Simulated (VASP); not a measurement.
# CrCuO2 (R-3m) in VASP: single point with PBE+U

Aim: the single point of CrCuO2 with PBE+U.

Everything below comes from runs of VASP 6.6.1. Logs are shortened: lines on timing, memory, paths and dates and some standing lists are left out, and cuts for length are marked.

### 1 The cell of the first run

Symmetry: R-3m, No. 166, trigonal system. Conventional cell: a = 2.973 Å, b = 2.973 Å, c = 17.100 Å, α = 90.00°, β = 90.00°, γ = 120.00°. Within 2.6 Å of Cr (site symmetry -3m) lie 6 O at 1.99 Å. Within 2.4 Å of Cu (site symmetry -3m) lie 2 O at 1.85 Å. Within 2.4 Å of O (site symmetry 3m) lie 1 Cu at 1.85 Å and 3 Cr at 1.99 Å.

### 2 Single point, PBE+U, collinear spin, antiferromagnetic start

The input, INCAR:

```
PREC = Accurate ; ENCUT = 600
EDIFF = 1E-6 ; ISMEAR = -1
SIGMA = 0.05 ; LREAL = False
LASPH = True ; NELM = 200
ALGO = Normal ; ISIF = 2
LWAVE = False ; LCHARG = False
ISPIN = 2 ; MAGMOM = 2.69 -2.69 0 0 -0.01 0.01 -0.01 0.01
LORBIT = 11 ; LMAXMIX = 4
LDAU = True ; LDAUTYPE = 2
LDAUL = 2 2 -1 ; LDAUU = 3.5 6 0
LDAUJ = 0 0 0 ; LDAUPRINT = 1
GGA = PE ; NBANDS = 49
GGA_COMPAT = False ; KPAR = 4
```

The input, KPOINTS:

```
regular mesh
0
Gamma
  9 5 9
```

The input, POSCAR:

```
CrCuO2
1.0
   -2.9734000000      0.0000000000      0.0000000000
    0.0000000000      5.1500798700      0.0000000000
    1.4867000000     -0.8583466450     -5.7000000000
Cr Cu O
2 2 4
Direct
    0.2500000000      0.7500000000      0.5000000000
    0.7500000000      0.2500000000      0.5000000000
    0.0000000000      0.0000000000      0.0000000000
    0.5000000000      0.5000000000      0.0000000000
    0.8381200000      0.9460400000      0.6762400000
    0.3381200000      0.4460400000      0.6762400000
    0.6618800000      0.5539600000      0.3237600000
    0.1618800000      0.0539600000      0.3237600000
```

Potentials or basis: VASP PAW PBE potentials, release 64 (Cr_pv, Cu, O).

Command:

```console
cat potpaw_PBE.64/Cr_pv/POTCAR potpaw_PBE.64/Cu/POTCAR potpaw_PBE.64/O/POTCAR > POTCAR
mpirun -np 4 vasp_std > vasp.out
```

OUTCAR:

```text
PREC = Accurate
   ENCUT = 600
   EDIFF = 1E-6
   ISMEAR = -1
   LREAL = False
   LASPH = True
   NELM = 200
   ISIF = 2
   ISPIN = 2
   LORBIT = 11
   GGA = PE

 ion  position               nearest neighbor table
   1  0.250  0.750  0.500-   8 1.99   6 1.99   7 1.99   5 1.99   5 1.99   7 1.99   2 2.97   2 2.97
                             2 2.97   2 2.97
   2  0.750  0.250  0.500-   5 1.99   7 1.99   6 1.99   8 1.99   6 1.99   8 1.99   1 2.97   1 2.97
                             1 2.97   1 2.97
   3  0.000  0.000  0.000-   5 1.85   8 1.85
   4  0.500  0.500  0.000-   6 1.85   7 1.85
   5  0.838  0.946  0.676-   3 1.85   2 1.99   1 1.99   1 1.99
   6  0.338  0.446  0.676-   4 1.85   1 1.99   2 1.99   2 1.99
   7  0.662  0.554  0.324-   4 1.85   2 1.99   1 1.99   1 1.99
   8  0.162  0.054  0.324-   3 1.85   1 1.99   2 1.99   2 1.99

  LATTYP: Found a base centered monoclinic cell.
 ALAT       =    11.5285313831
 B/A-ratio  =     0.2579166332
 C/A-ratio  =     0.4467247127
 COS(beta)  =    -0.1489082376

  Lattice vectors:

 A1 = (   1.4867000000,  -0.8583466450,  -5.7000000000)
 A2 = (  -1.4867000000,  -0.8583466450,  -5.7000000000)
 A3 = (   0.0000000000,   5.1500798700,   0.0000000000)

Analysis of symmetry for initial positions (statically):
=====================================================================
 Subroutine PRICEL returns following result:

  LATTYP: Found a trigonal (rhomboedric) cell.
 ALAT       =     5.9529014650
 COS(alpha) =     0.8752561079
[... 12 lines left out ...]
 Subroutine GETGRP returns: Found  4 space group operations
 (whereof  4 operations were pure point group operations)
 out of a pool of  4 trial point group operations.

The static configuration has the point symmetry C_2h.

Analysis of symmetry for dynamics (positions and initial velocities):
=====================================================================
 Subroutine PRICEL returns following result:

  LATTYP: Found a trigonal (rhomboedric) cell.
 ALAT       =     5.9529014650
 COS(alpha) =     0.8752561079
[... 12 lines left out ...]
 Subroutine GETGRP returns: Found  4 space group operations
 (whereof  4 operations were pure point group operations)
 out of a pool of  4 trial point group operations.

The dynamic configuration has the point symmetry C_2h.

Analysis of structural, dynamic, and magnetic symmetry:
=====================================================================
 Subroutine PRICEL returns following result:

  LATTYP: Found a trigonal (rhomboedric) cell.
 ALAT       =     5.9529014650
 COS(alpha) =     0.8752561079
[... 12 lines left out ...]
 Subroutine GETGRP returns: Found  4 space group operations
 (whereof  4 operations were pure point group operations)
 out of a pool of  4 trial point group operations.

The overall configuration has the point symmetry C_2h.

 Subroutine INISYM returns: Found  4 space group operations
 (whereof  4 operations are pure point group operations),
 and found     2 'primitive' translations

----------------------------------------------------------------------------------------

                                     Primitive cell

  volume of cell :      43.6428

  direct lattice vectors                    reciprocal lattice vectors
     0.000000000  1.716693290 -5.700000000     0.000000000  0.388343492 -0.058479532
     1.486700000 -0.858346645 -5.700000000     0.336315329 -0.194171746 -0.058479532
    -1.486700000 -0.858346645 -5.700000000    -0.336315329 -0.194171746 -0.058479532

  length of vectors
     5.952901465  5.952901465  5.952901465     0.392721942  0.392721941  0.392721941
[... 93 lines left out ...]
   POTIM  = 0.5000    time-step for ionic-motion
   TEBEG  =    0.0;   TEEND  =   0.0 temperature during run
   PSTRESS=    0.0 pullay stress
   NELECT =      70.0000    total number of electrons
   NUPDOWN=      -1.0000    fix difference up-down
   EMIN   =  10.00;   EMAX   =-10.00  energy-range for DOS
   EFERMI =   0.00;   METHOD = LEGACY
   ISMEAR =    -1;   SIGMA  =   0.05  broadening in eV -4-tet -1-fermi 0-gaus
   EFERMI_NEDOS =   21; number of points for ismear=-14 and -15
   IALGO  =     38    algorithm
   IMIX   =      4    mixing-type and parameters
     AMIX     =   0.40;   BMIX     =  1.00
     AMIX_MAG =   1.60;   BMIX_MAG =  1.00
  volume/ion in A,a.u.               =      10.91        73.63
  Fermi-wavevector in a.u.,A,eV,Ry     =   1.520992  2.874257 31.475925  2.313415
  Thomas-Fermi vector in A             =   2.629767
   LORBIT       =     11    0 simple, 1 ext, 2 COOP (PROOUT), +10 PAW based schemes
 LDA+U is selected, type is set to LDAUTYPE =  2
   angular momentum for each species LDAUL =     2    2   -1
   U (eV)           for each species LDAUU =   3.5  6.0  0.0
   J (eV)           for each species LDAUJ =   0.0  0.0  0.0
   GGA     = PE    functional components
   LHFCALC =     F    Hartree Fock is set to
   AEXX    =    0.0000 exact exchange contribution
   IVDW    =     0    specifies the selected vdW correction
   LEPSILON=     F    determine dielectric tensor
   LRPA    =     F    only Hartree local field effects (RPA)
 spin polarized calculation
  energy-cutoff  :      600.00
  volume of cell :       87.29
 maximum number of plane-waves:      2934
   NGX = 11   NGY = 21   NGZ = 23

 number of electron      69.9999972 magnetization      -0.0000000

atom =   1  type =  1  l = 2

 onsite density matrix

spin component  1
[... 116 lines left out ...]
  o =  0.8774  v =  0.0000 -0.0007  1.0000  0.0000  0.0011  0.0000  0.0000  0.0000  0.0000  0.0000      0.0000  0.0000  0.0000  0.0000  0.0000  0.0000  0.0000  0.0000  0.0000  0.0000
  o =  0.8774  v =  0.0000  0.0000  0.0000  0.0000  0.0000  0.0000 -0.0007  1.0000  0.0000  0.0011      0.0000  0.0000  0.0000  0.0000  0.0000  0.0000  0.0000  0.0000  0.0000  0.0000
  o =  0.9538  v =  0.0000  0.0000  0.0000  0.0000  0.0000 -0.9997  0.0000 -0.0000 -0.0245  0.0000      0.0000  0.0000  0.0000  0.0000  0.0000  0.0000  0.0000  0.0000  0.0000  0.0000
  o =  0.9538  v = -0.9997  0.0000 -0.0000 -0.0245  0.0000  0.0000  0.0000  0.0000  0.0000  0.0000      0.0000  0.0000  0.0000  0.0000  0.0000  0.0000  0.0000  0.0000  0.0000  0.0000
  o =  0.9538  v =  0.0000  0.0000  0.0000  0.0000  0.0000  0.0000  0.0247 -0.0011 -0.0000  0.9997      0.0000  0.0000  0.0000  0.0000  0.0000  0.0000  0.0000  0.0000  0.0000  0.0000
  o =  0.9538  v =  0.0000  0.0247 -0.0011 -0.0000  0.9997  0.0000  0.0000  0.0000  0.0000  0.0000      0.0000  0.0000  0.0000  0.0000  0.0000  0.0000  0.0000  0.0000  0.0000  0.0000
  o =  0.9691  v =  0.0000  0.9997  0.0008 -0.0000 -0.0247  0.0000  0.0000  0.0000  0.0000  0.0000      0.0000  0.0000  0.0000  0.0000  0.0000  0.0000  0.0000  0.0000  0.0000  0.0000
  o =  0.9691  v =  0.0000  0.0000  0.0000  0.0000  0.0000  0.0000  0.9997  0.0008 -0.0000 -0.0247      0.0000  0.0000  0.0000  0.0000  0.0000  0.0000  0.0000  0.0000  0.0000  0.0000
  o =  0.9693  v = -0.0245  0.0000  0.0000  0.9997 -0.0000  0.0000  0.0000  0.0000  0.0000  0.0000      0.0000  0.0000  0.0000  0.0000  0.0000  0.0000  0.0000  0.0000  0.0000  0.0000
  o =  0.9693  v =  0.0000  0.0000  0.0000  0.0000  0.0000 -0.0245  0.0000  0.0000  0.9997 -0.0000      0.0000  0.0000  0.0000  0.0000  0.0000  0.0000  0.0000  0.0000  0.0000  0.0000

 number of electron      69.9999972 magnetization       0.0000000

 Free energy of the ion-electron system (eV)
  ---------------------------------------------------
  ext. energy  EPLUGINS =         0.00000000
  ---------------------------------------------------
  free energy    TOTEN  =       -50.27172030 eV

  energy without entropy =      -50.27172030  energy(sigma->0) =      -50.27172030

 E-fermi :   6.1419     XC(G=0): -11.5211

 val. band max:        4.9768685075   @ k =  -0.4444   0.0000   0.2222
 cond. band min:       7.3900530476   @ k =   0.0000   0.4000   0.4444
 fundamental gap:      2.4131845401
 Fermi energy:         6.1418905983

 spin component 1

 k-point     1 :       0.0000    0.0000    0.0000
  band No.  band energies     occupation
      1     -38.8856      1.00000
      2     -38.7947      1.00000
      3     -38.7886      1.00000
      4     -35.9390      1.00000
      5     -35.8488      1.00000
      6     -35.7411      1.00000
[... 2393 lines left out ...]
     46      12.0328      0.00000
     47      12.7789      0.00000

 [... further k-points ...]

 [bands above 47 left out]

------------------------ aborting loop because EDIFF is reached ----------------------------------------

  FORCE on cell =-STRESS in cart. coord.  units (eV):
  Direction    XX          YY          ZZ          XY          YZ          ZX
  --------------------------------------------------------------------------------------
  -------------------------------------------------------------------------------------
  Total        5.1120952      4.3413315      3.3199378      0.0000000      0.2150717      0.0000000
  in kB       93.8355404     79.6877155     60.9394275      0.0000000      3.9477688      0.0000000
  external PRESSURE =      78.1542278 kB  Pullay stress =       0.0000000 kB

 VOLUME and BASIS-vectors are now :
 -----------------------------------------------------------------------------
  energy-cutoff  :      600.00
  volume of cell :       87.29
      direct lattice vectors                 reciprocal lattice vectors
    -2.973400000  0.000000000  0.000000000    -0.336315329  0.000000000 -0.087719298
     0.000000000  5.150079870  0.000000000     0.000000000  0.194171746 -0.029239766
     1.486700000 -0.858346645 -5.700000000     0.000000000  0.000000000 -0.175438596

 POSITION                                       TOTAL-FORCE (eV/Angst)
 -----------------------------------------------------------------------------------
      0.00000      3.43339     -2.85000        -0.000000      0.000000      0.000000
     -1.48670      0.85835     -2.85000         0.000000      0.000000      0.000000
      0.00000      0.00000      0.00000         0.000000      0.000000      0.000000
     -1.48670      2.57504      0.00000         0.000000      0.000000      0.000000
     -1.48670      4.29173     -3.85457        -0.000000     -0.045689     -0.584415
     -0.00000      1.71669     -3.85457        -0.000000     -0.045689     -0.584415
     -1.48670      2.57504     -1.84543        -0.000000      0.045689      0.584415
      0.00000     -0.00000     -1.84543        -0.000000      0.045689      0.584415
 -----------------------------------------------------------------------------------
    total drift:                               -0.000000      0.000000      0.000000

  FREE ENERGIE OF THE ION-ELECTRON SYSTEM (eV)
  ---------------------------------------------------
  free  energy   TOTEN  =       -50.2717203027 eV

  energy  without entropy=      -50.2717203027  energy(sigma->0) =      -50.27172030

 total charge

# of ion       s       p       d       tot
------------------------------------------
    1        0.306   6.359   4.032  10.697
    2        0.306   6.359   4.032  10.697
    3        0.402   0.296   9.423  10.121
    4        0.402   0.296   9.423  10.121
    5        1.548   3.522   0.000   5.071
    6        1.548   3.522   0.000   5.071
    7        1.548   3.522   0.000   5.071
    8        1.548   3.522   0.000   5.071
--------------------------------------------------
tot          7.611  27.400  26.909  61.920

 magnetization (x)

# of ion       s       p       d       tot
------------------------------------------
    1        0.020   0.027   2.858   2.905
    2       -0.020  -0.027  -2.858  -2.905
    3        0.000   0.000   0.000   0.000
    4        0.000   0.000   0.000   0.000
    5       -0.001  -0.008   0.000  -0.009
    6        0.001   0.008   0.000   0.009
    7       -0.001  -0.008   0.000  -0.009
    8        0.001   0.008   0.000   0.009
--------------------------------------------------
tot          0.000   0.000   0.000   0.000
```

Wall time 3.8 min (4 MPI ranks of AMD EPYC 9R45 (Zen 5), shared host); peak memory 0.84 GiB.

What came out:

| Item | Value |
| --- | --- |
| Free energy | -50.2717 eV |
| Pressure | 7.8 GPa |
| Largest force | 0.586 eV/Å |
| Band gap on the k mesh | 2.41 eV |
| Net moment | 0.00 μB per cell |
| Site moments | Cr +2.90, -2.90; Cu +0.00; O -0.01, +0.01 μB |
| Valence electrons inside the program's atomic spheres | Cr 10.70; Cu 10.12; O 5.07 |

Forces on the atoms (eV/Å):
```
Cr   0.000  0.000  0.000
Cr   0.000  0.000  0.000
Cu   0.000  0.000  0.000
Cu   0.000  0.000  0.000
O    0.000 -0.046 -0.584
O    0.000 -0.046 -0.584
O    0.000  0.046  0.584
O    0.000  0.046  0.584
```

Eigenvalues of the final occupation matrices:
```
    site  spin  trace               eigenvalues
site 1 d     1   3.46  0.30 0.31 0.95 0.95 0.95
site 1 d     2   0.60  0.04 0.05 0.05 0.22 0.23
site 2 d     1   0.60  0.04 0.05 0.05 0.22 0.23
site 2 d     2   3.46  0.30 0.31 0.95 0.95 0.95
site 3 d     1   4.72  0.88 0.95 0.95 0.97 0.97
site 3 d     2   4.72  0.88 0.95 0.95 0.97 0.97
site 4 d     1   4.72  0.88 0.95 0.95 0.97 0.97
site 4 d     2   4.72  0.88 0.95 0.95 0.97 0.97
```

A k mesh can miss the band edges. The state reached can hang on the start; a lower one may exist.
